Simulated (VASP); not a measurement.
# Dy (P6_3/mmc) in VASP: equation of state, part 2 of 2

VASP 6.6.1. Earlier steps stand in the parts before.

### 3 Equation of state, PBE, collinear spin, ferromagnetic start, 30.26 Å³/atom (volume scaled by 0.96)

The input, INCAR:

```
SYSTEM = Dy
PREC = Accurate ; ENCUT = 520
EDIFF = 1E-7 ; ISMEAR = -1
SIGMA = 0.05 ; LREAL = .False.
LASPH = .True. ; NELM = 150
ALGO = Normal ; ISIF = 2
LWAVE = .False. ; LCHARG = .False.
ISPIN = 2 ; MAGMOM = 5 5
LORBIT = 11 ; LMAXMIX = 6
GGA = PE ; NBANDS = 31
```

The input, KPOINTS:

```
regular mesh
0
Gamma
  9 9 5
  0 0 0
```

The input, POSCAR:

```
Dy
1.0
    3.5417764842      0.0000000000      0.0000000000
   -1.7708882421      3.0672684098      0.0000000000
    0.0000000000      0.0000000000      5.5711730759
Dy
2
Direct
    0.6666666667      0.3333333333      0.7500000000
    0.3333333333      0.6666666667      0.2500000000
```

Potentials or basis: VASP PAW PBE potentials, release 64 (Dy).

Run with:

```
> cat potpaw_PBE.64/Dy/POTCAR > POTCAR
> mpirun -np 1 vasp_std > vasp.out
```

OUTCAR:

```text
SYSTEM = Dy
   PREC = Accurate
   ENCUT = 520
   EDIFF = 1E-7
   ISMEAR = -1
   LREAL = .False.
   LASPH = .True.
   NELM = 150
   ISIF = 2
   ISPIN = 2
   LORBIT = 11
   GGA = PE

 Found     36 irreducible k-points:

 Following reciprocal coordinates:
            Coordinates               Weight
  0.000000  0.000000  0.000000      1.000000
  0.111111  0.000000  0.000000      6.000000
  0.222222  0.000000  0.000000      6.000000
  0.333333 -0.000000  0.000000      6.000000
  0.444444  0.000000  0.000000      6.000000
  0.111111  0.111111  0.000000      6.000000
   k-points           NKPTS =     36   k-points in BZ     NKDIM =     36   number of bands    NBANDS=     31
   number of dos      NEDOS =    301   number of ions     NIONS =      2
   total plane-waves  NPLWV =  32928
   dimension x,y,z NGX =    28 NGY =   28 NGZ =   42
   dimension x,y,z NGXF=    56 NGYF=   56 NGZF=   84
   ions per type =               2
   NGX,Y,Z   is equivalent  to a cutoff of  13.14, 13.14, 12.53 a.u.
   NGXF,Y,Z  is equivalent  to a cutoff of  26.29, 26.29, 25.07 a.u.
 SYSTEM =  Dy
   PREC   = accura    normal or accurate (medium, high low for compatibility)
   ISTART =      0    job   : 0-new  1-cont  2-samecut
   ICHARG =      2    charge: 1-file 2-atom 10-const
   ISPIN  =      2    spin polarized calculation?
   LNONCOLLINEAR =      F non collinear calculations
   LSORBIT =      F    spin-orbit coupling
   LASPH  =      T    aspherical Exc in radial PAW
   ENCUT  =  520.0 eV  38.22 Ry    6.18 a.u.   6.59  6.59 10.36*2*pi/ulx,y,z
   NELM   =    150;   NELMIN=  2; NELMDL= -5     # of ELM steps
   EDIFF  = 0.1E-06   stopping-criterion for ELM
   LREAL  =      F    real-space projection
   EDIFFG = 0.1E-05   stopping-criterion for IOM
   NSW    =      0    number of steps for IOM
   IBRION =     -1    ionic relax: 0-MD 1-quasi-New 2-CG
   NFREE  =      0    steps in history (QN), initial steepest desc. (CG)
   ISIF   =      2    stress and relaxation
   ISYM   =      2    0-nonsym 1-usesym 2-fastsym
   POTIM  = 0.5000    time-step for ionic-motion
   TEBEG  =    0.0;   TEEND  =   0.0 temperature during run
   PSTRESS=    0.0 pullay stress
   NELECT =      40.0000    total number of electrons
   NUPDOWN=      -1.0000    fix difference up-down
   EMIN   =  10.00;   EMAX   =-10.00  energy-range for DOS
   EFERMI =   0.00;   METHOD = LEGACY
   ISMEAR =    -1;   SIGMA  =   0.05  broadening in eV -4-tet -1-fermi 0-gaus
[... 30 lines left out ...]
  ---------------------------------------------------
  free energy    TOTEN  =       -15.71498199 eV

  energy without entropy =      -15.61388118  energy(sigma->0) =      -15.66443158

 E-fermi :   2.9431     XC(G=0): -10.3424

 val. band max:        2.9368722861   @ k =   0.2222   0.1111   0.4000
 cond. band min:       2.9447305798   @ k =   0.2222   0.0000   0.2000
 fundamental gap:      0.0078582937
 Fermi energy:         2.9430749505

 spin component 1

 k-point     1 :       0.0000    0.0000    0.0000
  band No.  band energies     occupation
      1     -44.1393      1.00000
      2     -44.0599      1.00000
      3     -20.4994      1.00000
      4     -19.6504      1.00000
      5     -19.6504      1.00000
      6     -19.6503      1.00000
[... 193 lines left out ...]
     30       5.9456      0.00000
     31       6.1446      0.00000

 [... further k-points ...]

 spin component 2

 k-point     1 :       0.0000    0.0000    0.0000
  band No.  band energies     occupation
      1     -42.0523      1.00000
      2     -41.9595      1.00000
      3     -19.0252      1.00000
      4     -18.1523      1.00000
      5     -18.1523      1.00000
      6     -18.0519      1.00000
[... 193 lines left out ...]
     30       6.5750      0.00000
     31       6.7622      0.00000

 [... further k-points ...]
[... 5 lines left out ...]
  --------------------------------------------------------------------------------------
  -------------------------------------------------------------------------------------
  Total        0.9835055      0.9835055      1.6533431      0.0000000     -0.0000000      0.0000000
  in kB       26.0356122     26.0356122     43.7677258      0.0000000     -0.0000000      0.0000000
  external PRESSURE =      31.9463167 kB  Pullay stress =       0.0000000 kB

 VOLUME and BASIS-vectors are now :
 -----------------------------------------------------------------------------
  energy-cutoff  :      520.00
  volume of cell :       60.52
      direct lattice vectors                 reciprocal lattice vectors
     3.541776484  0.000000000  0.000000000     0.282344186  0.163011492  0.000000000
    -1.770888242  3.067268410  0.000000000     0.000000000  0.326022984  0.000000000
     0.000000000  0.000000000  5.571173076     0.000000000  0.000000000  0.179495411

 POSITION                                       TOTAL-FORCE (eV/Angst)
 -----------------------------------------------------------------------------------
      1.77089      1.02242      4.17838        -0.000000      0.000000      0.000000
     -0.00000      2.04485      1.39279         0.000000     -0.000000      0.000000
 -----------------------------------------------------------------------------------
    total drift:                               -0.000000      0.000000     -0.000000

  FREE ENERGIE OF THE ION-ELECTRON SYSTEM (eV)
  ---------------------------------------------------
  free  energy   TOTEN  =       -15.7149819853 eV

  energy  without entropy=      -15.6138811814  energy(sigma->0) =      -15.66443158

 total charge

# of ion       s       p       d       f       tot
--------------------------------------------------
    1        2.171   5.807   0.559   9.253  17.791
    2        2.171   5.807   0.559   9.253  17.791
--------------------------------------------------
tot          4.343  11.615   1.117  18.506  35.581

 magnetization (x)

# of ion       s       p       d       f       tot
--------------------------------------------------
    1        0.010  -0.046   0.078   4.591   4.634
    2        0.010  -0.046   0.078   4.591   4.634
--------------------------------------------------
tot          0.020  -0.092   0.156   9.183   9.267
```

stdout:

```text
POSCAR found type information on POSCAR Dy
 POSCAR found :  1 types and       2 ions
 scaLAPACK will be used
 LDA part: xc-table for (Slater+PW92), standard interpolation
 POSCAR, INCAR and KPOINTS ok, starting setup
 FFT: planning ... GRIDC
 FFT: planning ... GRID_SOFT
 FFT: planning ... GRID
 WAVECAR not read
 entering main loop
```

Run time: 9.2 min. Hardware: 1 thread of Intel Xeon Platinum 8488C (Sapphire Rapids), shared host; peak memory 0.28 GiB.

Results:

- Free energy: -15.7150 eV
- Pressure: 3.2 GPa
- Band gap on the k mesh: none (metal or under the smearing width)
- Net moment: 9.61 μB per cell
- Site moments: Dy +4.63 μB
- Valence electrons inside the program's atomic spheres: Dy 17.79

Caveat: the magnetic or orbital state may not be the lowest; spin-orbit coupling is left out, which moves the levels of the heavy elements.

### 4 Equation of state, PBE, collinear spin, ferromagnetic start, 30.89 Å³/atom (volume scaled by 0.98)

The input, INCAR:

```
ALGO = Normal
EDIFF = 1E-7
ENCUT = 520
GGA = PE
ISIF = 2
ISMEAR = -1
ISPIN = 2
LASPH = True
LCHARG = False
LMAXMIX = 6
LORBIT = 11
LREAL = False
LWAVE = False
MAGMOM = 5 5
NBANDS = 31
NELM = 100
PREC = Accurate
SIGMA = 0.05
```

The input, KPOINTS:

```
k-points
0
Gamma
  9 9 5
```

The input, POSCAR:

```
Dy
1.0
    3.5662033008      0.0000000000      0.0000000000
   -1.7831016504      3.0884226535      0.0000000000
    0.0000000000      0.0000000000      5.6095961734
Dy
2
Direct
    0.6666666667      0.3333333333      0.7500000000
    0.3333333333      0.6666666667      0.2500000000
```

Run with:

```
> cat potpaw_PBE.64/Dy/POTCAR > POTCAR
> mpirun -np 1 vasp_std > vasp.out
```

It took 6.4 min on 1 thread of Intel Xeon Platinum 8488C (Sapphire Rapids), shared host; peak memory 0.27 GiB.

The run converged. Its results:

```yaml
Free_energy: -15.7380 eV
Pressure: 2.5 GPa
Band_gap_on_the_k_mesh: none (metal or under the smearing width)
Net_moment: 9.62 μB per cell
Site_moments: Dy +4.63 μB
Valence_electrons_inside_the_program's_atomic_spheres: Dy 17.78
```

Caveat: the magnetic or orbital state may not be the lowest; spin-orbit coupling is left out, which moves the levels of the heavy elements.

### 5 Equation of state, PBE, collinear spin, ferromagnetic start, 32.15 Å³/atom (volume scaled by 1.02)

The input, INCAR:

```
SYSTEM = Dy
PREC     = Accurate       ! precision mode
ENCUT    = 520            ! plane-wave cutoff, eV
EDIFF    = 1E-7           ! SCF threshold, eV
ISMEAR   = -1             ! smearing method
SIGMA    = 0.05           ! smearing width, eV
LREAL    = .False.        ! projectors in reciprocal space
LASPH    = .True.         ! aspherical terms in the spheres
NELM     = 120            ! most SCF steps
ALGO     = Normal         ! electronic algorithm
ISIF     = 2              ! what is computed and relaxed
LWAVE    = .False.        ! write WAVECAR
LCHARG   = .False.        ! write CHGCAR
ISPIN    = 2              ! spin polarisation
MAGMOM   = 5 5            ! initial moments
LORBIT   = 11             ! projections on sites
LMAXMIX  = 6              ! l up to which the mixer works
GGA      = PE             ! functional
NBANDS   = 31             ! bands
```

The input, KPOINTS:

```
regular mesh
0
Gamma
  9 9 5
  0 0 0
```

The input, POSCAR:

```
Dy
1.0
    3.6140775141      0.0000000000      0.0000000000
   -1.8070387571      3.1298829385      0.0000000000
    0.0000000000      0.0000000000      5.6849017522
Dy
2
Direct
    0.6666666667      0.3333333333      0.7500000000
    0.3333333333      0.6666666667      0.2500000000
```

Run with:

```
> cat potpaw_PBE.64/Dy/POTCAR > POTCAR
> mpirun -np 1 vasp_std > vasp.out
```

Wall time 10 min (1 thread of Intel Xeon Platinum 8488C (Sapphire Rapids), shared host); peak memory 0.29 GiB.

The run converged. Its results:

```
Free energy                                           : -15.7686 eV
Pressure                                              : 1.3 GPa
Band gap on the k mesh                                : none (metal or under the smearing width)
Net moment                                            : 9.65 μB per cell
Site moments                                          : Dy +4.63 μB
Valence electrons inside the program's atomic spheres : Dy 17.76
```

Caveat: the magnetic or orbital state may not be the lowest; spin-orbit coupling is left out, which moves the levels of the heavy elements.

### 6 Equation of state, PBE, collinear spin, ferromagnetic start

Potentials or basis: VASP PAW PBE potentials, release 64 (Dy).

This step only gathers the single runs of the series.

What came out:

```
Equilibrium volume                        : 33.90 Å³/atom (rough: see the caveat)
Bulk modulus at fixed shape and positions : 23 GPa (rough)
```

Energy against volume, from the lowest point:
| volume (Å³/atom) | energy (meV/atom) |
| --- | --- |
| 29.631 | 41.22 |
| 30.261 | 26.79 |
| 30.892 | 15.28 |
| 31.522 | 6.44 |
| 32.153 | 0.00 |

Caveat: the magnetic or orbital state may not be the lowest; the minimum lies near or beyond the end of the volumes run; the cell was scaled at fixed shape and fractional positions, which overstates the stiffness of a crystal with free parameters, most of all of layers and chains; spin-orbit coupling is left out, which moves the levels of the heavy elements. The state reached can hang on the start; a lower one may exist.
